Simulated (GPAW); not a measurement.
The system is TePb.

```
Pb Te
1.0
     4.00229    0.00000    0.00000
     0.00000    4.00229    0.00000
     0.00000    0.00000    4.00229
Pb Te
1 1
Direct
  0.00000 0.00000 0.00000
  0.50000 0.50000 0.50000
```

Measurements of this composition are mostly on another form, of space group No. 225.

- Program: GPAW 26.7.0
- Task: relaxation of cell and atoms
- Functional: PBEsol
- Dispersion: D4
- Potentials or basis: PAW data sets generated in the run's folder for this functional
- Cutoff: 600 eV
- Basis: pw
- k mesh: 7 × 7 × 7
- Occupations: fermi-dirac, width 0.05 eV
- Spin: no spin polarisation

At the start: pressure -1.2 GPa; volume 32.05 Å³/atom.

**Question.** How do energy, volume and symmetry change on relaxing?

**Answer.** Over 7 steps the energy falls by 31.9 meV/atom and the volume is 28.84 Å³/atom (-10.0 %); space group Pm-3m (No. 221, to 0.05 Å).

Step by step:
```tsv
step	energy change (eV)	largest force (eV/Å)	pressure (GPa)	volume (Å³)
1	0.0000	0.0000	-1.16	64.11
2	-0.0014	0.0000	-0.51	63.79
3	-0.0022	0.0000	-0.66	63.54
4	-0.0152	0.0000	-2.80	62.42
5	-0.0394	0.0000	-2.39	60.97
6	-0.0330	0.0000	2.98	54.24
7	-0.0637	0.0000	-0.02	57.68
```

Final structure:
```yaml
crystal:
  lattice:
    - [3.86383, 0.00000, 0.00000]
    - [0.00000, 3.86383, 0.00000]
    - [0.00000, 0.00000, 3.86383]
  atoms:
    - { symbol: Pb, position: [0.00000, 0.00000, 0.00000] }
    - { symbol: Te, position: [0.50000, 0.50000, 0.50000] }
```

Caveat: the real-space grid changes only in steps as the cell moves; pairwise dispersion overbinds metals, which lowers pressure and volume.

The PBEsol+D4 cell relaxation behind this (2 atoms in its input) needed 1.8 min of wall time on one thread of Arm Neoverse V1. The host was shared, so the time is rough.
